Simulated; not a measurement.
## Eu under changes of volume

One of the cells (48.859 Å³/atom); the others are scaled copies at fixed shape and fractional positions:

```
CELL_PARAMETERS angstrom
-2.30300 2.30300 2.30300
2.30300 -2.30300 2.30300
2.30300 2.30300 -2.30300
ATOMIC_POSITIONS crystal
Eu 0.00000 0.00000 0.00000
```

```yaml
Program: an electronic-structure code
Functional: r2SCAN
Potentials_or_basis: all-electron LAPW, scalar-relativistic
Cutoff: 157 eV (chosen from the basis error)
Basis_error_allowed: 0.001 eV/atom
k_mesh: 8 × 8 × 8
Occupations: fermi-dirac, width 0.05 eV
Spin: collinear spin, ferromagnetic start
Starting_moments: "[7.0] μB"
```

```tsv
volume (Å³/atom)	energy over the lowest point (meV/atom)	pressure (GPa)	moment (μB per cell)
45.927	0.00	-0.5	7.78
46.904	3.76	-0.7	7.77
47.882	8.97	-1.0	7.76
48.859	15.39	-1.1	7.75
49.836	22.94	-1.3	7.73
50.813	31.52	-1.5	7.72
51.790	?	?	?
```

**Question.** What does the run at 51.790 Å³/atom give?

**Answer.** Energy over the lowest point 41.12 meV/atom; pressure -1.7 GPa; moment 7.72 μB per cell.

Worked out: A Birch-Murnaghan fit of order 3 (a polynomial in V^(-2/3)) to the other rows has no minimum within the range. It gives 40.99 meV/atom at 51.790 Å³/atom, against the run's 41.12, and -dE/dV = -1.6 GPa, against -1.7. A straight line through the other rows of the moment, of slope -0.0126 μB per Å³/atom, extrapolates to 7.71 μB, against the run's 7.72.

Energies are extrapolated to zero smearing.

Caveats: an open f shell can end in a state above the lowest.

Timing: 7 timed runs behind this (r2SCAN single point) took 15 to 17 s of wall time each (median 17 s), on 2 threads of Arm Neoverse V1. Launch command: `dft run input.yaml --threads 2 --pin off --max-ram 6144MiB --backend cpu --events-out ev --progress --plain --runs-dir out`. The hosts were shared, so the times are rough. The program was a development build.
